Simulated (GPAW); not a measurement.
Wanted: an ASE script for a GPAW 26.7.0 run.

| Quantity | Value |
| --- | --- |
| Task | relaxation of cell and atoms |
| Functional | PBEsol |
| Potentials or basis | PAW data sets generated in the run's folder for this functional |
| Cutoff | 600 eV |
| Basis | pw |
| k mesh | 9 × 9 × 3 |
| Occupations | fermi-dirac, width 0.05 eV |
| Spin | no spin polarisation |
| Target pressure | 2 GPa |
| Maxiter | 150 |
| Optimizer | BFGS |
| Fmax | 0.02 eV/Å |
| Max steps | 60 |
| Target pressure | 2 GPa |
| Convergence | density=1e-05 forces=0.0001 |

Crystal: Al.

```
Al
1.0
     2.82708    0.00000    0.00000
    -1.41354    2.44832    0.00000
     0.00000    0.00000    9.18599
Al
4
Direct
  0.66667 0.33333 0.75000
  0.00000 0.00000 0.50000
  0.33333 0.66667 0.25000
  0.00000 0.00000 0.00000
```

This isn't the form of Al at room conditions, which is fcc.

These files were run (other wordings do the same):

run.py

```python
from ase import Atoms
from ase.filters import FrechetCellFilter
from ase.io import write
from ase.optimize import BFGS
from ase.units import GPa
from gpaw import GPAW, PW, setup_paths

setup_paths.insert(0, '.')

atoms = Atoms(['Al', 'Al', 'Al', 'Al'],
              cell=[[2.8270770242, 0.0, 0.0],
                    [-1.4135385121, 2.4483205214, 0.0],
                    [0.0, 0.0, 9.18599307]],
              scaled_positions=[[0.6666666667, 0.3333333333, 0.75],
                                [0.0, 0.0, 0.5],
                                [0.3333333333, 0.6666666667, 0.25],
                                [0.0, 0.0, 0.0]],
              pbc=True)

calc = GPAW(mode=PW(600),
            xc='PBEsol',
            kpts={'size': (9, 9, 3), 'gamma': True},
            occupations={'name': 'fermi-dirac', 'width': 0.05},
            nbands=16,
            convergence={'density': 1e-05, 'forces': 0.0001},
            maxiter=150,
            txt='gpaw.txt')
atoms.calc = calc
opt = BFGS(FrechetCellFilter(atoms, scalar_pressure=2 * GPa), trajectory='relax.traj', logfile='-')
done = opt.run(fmax=0.02, steps=60)
calc.write('gs.gpw')
write('result.traj', atoms)
print('Converged:', done)
print('Cell:', atoms.cell.cellpar().round(4))
print('Volume:', round(atoms.get_volume(), 4))
print(atoms.get_scaled_positions().round(5))
```

Potentials or basis: PAW data sets generated in the run's folder for this functional, pw.

Run with:

```bash
$ gpaw-setup -f PBEsol Al
$ OMP_NUM_THREADS=1 python run.py
```

Results of the run:

The relaxed volume is 15.85 Å³/atom and the relaxed cell is a = 2.806 Å, b = 2.806 Å, c = 9.301 Å, α = 90.00°, β = 90.00°, γ = 120.00°. The space group after relaxing (to 0.05 Å) is P6_3/mmc (No. 194). The energy change on relaxing (the enthalpy is what falls) is -2.3 meV/atom and the ionic steps are 6. The pressure after relaxing is 2.2 GPa and the band gap on the k mesh is none (metal or under the smearing width).

Caveat: the real-space grid changes only in steps as the cell moves.

Wall time 65 s on 1 thread of Arm Neoverse V2, on a shared host, peak memory 0.22 GiB.
